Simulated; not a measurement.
The calculation used an electronic-structure code, DFT PBE, scalar-relativistic, plane waves, PAW. Settings: cutoff 420 eV, Γ-centred meshes no coarser than 0.19 Å⁻¹ for metals and 0.3 Å⁻¹ for insulators (2π included), Gaussian smearing.

Temperature and zero-point effects are left out. Only the structures computed here compete, so a lower one can exist. For metals, differences of a few meV/atom aren't resolved. No run is spin-polarised.

6 distinct structures were compared, and only named types are asked about.

(1) Which is lower for CdS, the NaTl (B32) or the wurtzite structure, and by how much?

(2) Which is lower for CdS, the zinc blende or the rock salt structure, and by how much?

(3) Which is lower for CdS, the rock salt or the NaTl (B32) structure, and by how much?

## Answers

(1) The wurtzite structure, by 967 meV/atom. It takes 26.0 Å³/atom against 20.0.

(2) The zinc blende structure, by 135 meV/atom. It takes 26.0 Å³/atom against 20.7.

(3) The rock salt structure, by 830 meV/atom. It takes 20.7 Å³/atom against 20.0.

Cost: 18 of the runs behind this (PBE cell relaxation; inputs of 2 to 32 atoms) took 2.3 s to 1.8 min of wall time each (median 9.2 s), on 1 to 4 threads of various AMD EPYC, Arm Neoverse and Intel Xeon processors (where recorded). Some hosts were shared, so the times are rough. The program was a development build.
